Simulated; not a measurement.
# How much do the gradients of CsAsH2O4 depend on the method?

Cell: a Materials Project structure (computed, not necessarily an observed phase), atoms as given.

Space group Fdd2 (No. 43); a = 11.2595, b = 11.7106, c = 7.9970 Å.

| site | Wyckoff | site symmetry | x | y | z |
| --- | --- | --- | --- | --- | --- |
| Cs | 8a | ..2 | 0.7500 | 0.2500 | 0.4912 |
| H | 16b | 1 | 0.4319 | 0.2918 | 0.3723 |
| As | 8a | ..2 | 0.7500 | 0.2500 | 0.0067 |
| O9 | 16b | 1 | 0.1288 | 0.7769 | 0.8712 |
| O10 | 16b | 1 | 0.2772 | 0.3701 | 0.6203 |

One atom of each set is listed; the run and its k-mesh use a cell of 16 atoms with edges of 7.09, 6.91, 8.12 Å.

First run. Method: Kohn–Sham DFT, PBE, plane waves and PAW, scalar-relativistic, 420 eV cutoff, Γ-centred 4×4×4 k-points, Fermi–Dirac smearing 0.02 eV.

| site | V_zz (10²¹ V/m²) | η |
| --- | --- | --- |
| Cs | -3.67 | 0.93 |
| H | 1.60 | 0.15 |
| As | -7.53 | 0.58 |
| O9 | 12.35 | 0.88 |
| O10 | 14.41 | 0.21 |

Second run. The same atoms and settings, except that the functional is r2SCAN and the cutoff is 500 eV.

(1) Given the first result, estimate the second.

## Answers

(1) 

```
site   V_zz     η  change of V_zz
  Cs   3.64  1.00               –
   H   1.49  0.16           -0.11
  As  -8.07  0.58           -0.54
  O9  12.61  0.87           +0.26
 O10  14.72  0.20           +0.31
```

The largest change of V_zz along a kept axis is on As, from -7.53 to -8.07. In per cent, |V_zz| changes by -7 on H, +7 on As, +2 on O (all sites that start above 0.5, bar those whose gradient vanishes or changes sign or whose main axis turns by over 40°). On Cs the largest principal value lies along another axis in the second run, so the two V_zz can't be compared directly.

Without spin–orbit coupling (the program notes it for Cs) the gradients can shift by some per cent, and by up to a factor of two, as the program warns.
For the first run: The largest force is 0.6 eV/Å, so the atoms aren't at the calculated equilibrium and relaxing them would move these values.
For the second run: At this cell the principal stresses reach 5 GPa in size with r2SCAN, which can matter for small gradients. The largest force is 1.3 eV/Å, so the atoms aren't at the calculated equilibrium and relaxing them would move these values.

Of two timed runs behind this (inputs of 16 atoms), the shorter took 33 s of wall time and the longer 89 s, on one thread of Arm Neoverse V2. Launch command: `dft run input.yaml --threads 1 --pin off --max-ram 2560MiB --backend cpu --events-out ev --progress --plain --runs-dir out`. The hosts were shared, and the program was a development build.
